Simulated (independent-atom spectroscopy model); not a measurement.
**YB₂Ir₃: X-ray fluorescence**

Material: YB₂Ir₃, density 14.425 g/cm³ (from a cell in the Crystallography Open Database). Calculated with the Sherman equation for a thick sample under monochromatic light: primary fluorescence only, ideal detector. Only a fixed set of main lines is modelled (Kα, Kβ; from Sc Lℓ, Lη, Lα, Lβ1-4,6,15, Lγ1-3; from Gd Mα and Mβ, which are rough), and Siegbahn partners within 80 eV are merged at their weighted mean. Lines under 1 keV or 0.3 % are left out.

Input settings:

```yaml
task: "xrf"
elements: ["Y", "B", "Ir"]
counts: [1, 2, 3]
density: 14.425   # g/cm^3
photon_energy: 12.0   # keV
incidence_angle: 45   # deg
take_off_angle: 45   # deg
```

Conditions: 12 keV photons, incidence 45°, take-off 45° from the surface.

| energy (keV) | assignment | relative intensity | depth (μm) |
| --- | --- | --- | --- |
| 1.979 | Ir Mα1,2 | 2.9 | 0.43 |
| 2.052 | Ir Mβ | 0.75 | 0.39 |
| 8.041 | Ir Lℓ | 4.1 | 1.5 |
| 9.167 | Ir Lα1,2 | 100.0 | 1.8 |
| 10.525 | Ir Lβ6 | 1.4 | 2.1 |
| 10.919 | Ir Lβ2,15 | 21.9 | 2.1 |

The depth is the 1/e sampling depth of each line in this geometry.

No peak is listed for Y, B: its lines are not excited, lie outside the range or fall under the cut.
